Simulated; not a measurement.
AlNi: a faulty run and its cure

Someone meant to compute AlNi with PBEsol, plane waves and PAW and wrote this input.

```yaml
crystal:
  lattice:
    - [1.938694, -1.95319015, 0.0]
    - [1.938694, 1.95319015, 0.0]
    - [0.0, 0.0, 3.0994300413]
  atoms:
    - { symbol: Al, position: [0.0, 0.0, 0.0] }
    - { symbol: Ni, position: [0.5, 0.5, 0.5] }
basis:
  ecutwfc: 420
kpoints:
  mp_grid: { grid: [16, 16, 14] }
hamiltonian:
  xc: PW91x
scf:
  occupations: { method: gaussian, width: 0.1 }
output:
  forces: true
  stress: true
  eigenvalues: true
```

Command:

```bash
dft run input.yaml --threads 1 --pin off --max-ram 2560MiB --backend cpu --events-out ev --progress --plain --runs-dir out
```

Output, shortened:

```text
Error: YAML parse error: error: line 14 column 7: hamiltonian.xc: unknown variant `PW91x`, expected one of `lda`, `lda-pw`, `pw92`, `pbe`, `pbesol`, `rpbe`, `revpbe`, `blyp`, `pbe0`, `revpbe0`, `b3lyp`, `b3lyp5`, `hse06`, `wpbeh`, `hiss`, `lc_wpbe`, `cam_b3lyp`, `hf`, `r2scan`, `r2scanh`, `r2scan0`, `r2scan50`
  --> <input>:14:7
   |
12 |   mp_grid: { grid: [16, 16, 14] }
13 | hamiltonian:
14 |   xc: PW91x
   |       ^ hamiltonian.xc: unknown variant `PW91x`, expected one of `lda`, `lda-pw`, `pw92`, `pbe`, `pbesol`, `rpbe`, `revpbe`, `blyp`, `pbe0`, `revpbe0`, `b3lyp`, `b3lyp5`, `hse06`, `wpbeh`, `hiss`, `lc_wpbe`, `cam_b3lyp`, `hf`, `r2scan`, `r2scanh`, `r2scan0`, `r2scan50`
15 | scf:
16 |   occupations: { method: gaussian, width: 0.1 }
   |
```

Problem. Name the fault and the cure.

Solution. The fault is a functional's name that the program doesn't know. The name isn't in the program's list. The cure is a listed name.

Fix:

```diff
 hamiltonian:
-  xc: PW91x
+  xc: pbesol
```

The mended run converges, with a pressure of 0.35 GPa, no gap.

Time of the mended run: 6.2 s on 1 thread of Intel(R) Xeon(R) 6975P-C (Granite Rapids) (shared host), peak memory 0.47 GiB.